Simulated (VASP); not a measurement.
The system is TePtSe.

```
Pt Te Se
1.0
     3.90767    0.00000    0.00000
    -1.95383    3.38414    0.00000
     0.00000    0.00000    5.34241
Pt Te Se
1 1 1
Direct
  0.33333 0.66667 0.99249
  0.00000 0.00000 0.25261
  0.66667 0.33333 0.75490
```

The cell comes from a database or a generator and needn't be the stable form of this composition.

- Program: VASP 6.6.1
- Task: relaxation of cell and atoms
- Functional: PBE
- Potentials or basis: VASP PAW PBE potentials, release 64 (Pt, Te, Se)
- Cutoff: 600 eV
- k mesh: 8 × 8 × 5
- Occupations: fermi-dirac, width 0.05 eV
- Spin: no spin polarisation

At the start: pressure 1.9 GPa; volume 23.55 Å³/atom.

**Question.** Where does the relaxation end?

**Answer.** Over 13 steps the energy falls by 3.8 meV/atom and the volume is 23.52 Å³/atom (-0.1 %); space group P3m1 (No. 156, to 0.05 Å).

The path:
```tsv
step	energy change (eV)	largest force (eV/Å)	pressure (GPa)	volume (Å³)
1	0.0000	0.2497	1.92	70.65
2	0.0095	0.3390	-2.75	73.58
3	-0.0084	0.0179	-0.11	71.81
4	-0.0084	0.0179	-0.08	71.79
5	-0.0092	0.0180	-0.06	71.71
6	-0.0099	0.0745	-0.03	71.54
7	-0.0103	0.0501	-0.13	71.44
8	-0.0109	0.0368	-0.36	71.14
9	-0.0111	0.0408	-0.28	71.02
10	-0.0114	0.0532	-0.01	70.65
11	-0.0114	0.0542	0.02	70.61
12	-0.0114	0.0426	0.01	70.60
13	-0.0115	0.0072	0.00	70.56
```

Final structure:
```
Pt Te Se
1.0
     3.94993    0.00000    0.00000
    -1.97497    3.42074    0.00000
     0.00000    0.00000    5.22214
Pt Te Se
1 1 1
Direct
  0.33333 0.66667 0.99187
  0.00000 0.00000 0.25796
  0.66667 0.33333 0.75017
```

Cost: the PBE cell relaxation behind this (3 atoms in its input) took 3 min (wall time) on one MPI rank of Intel Xeon 6975P-C (Granite Rapids). Launch command: `mpirun -np 1 vasp_std > vasp.out`. The host was shared with other jobs, which can slow a run.
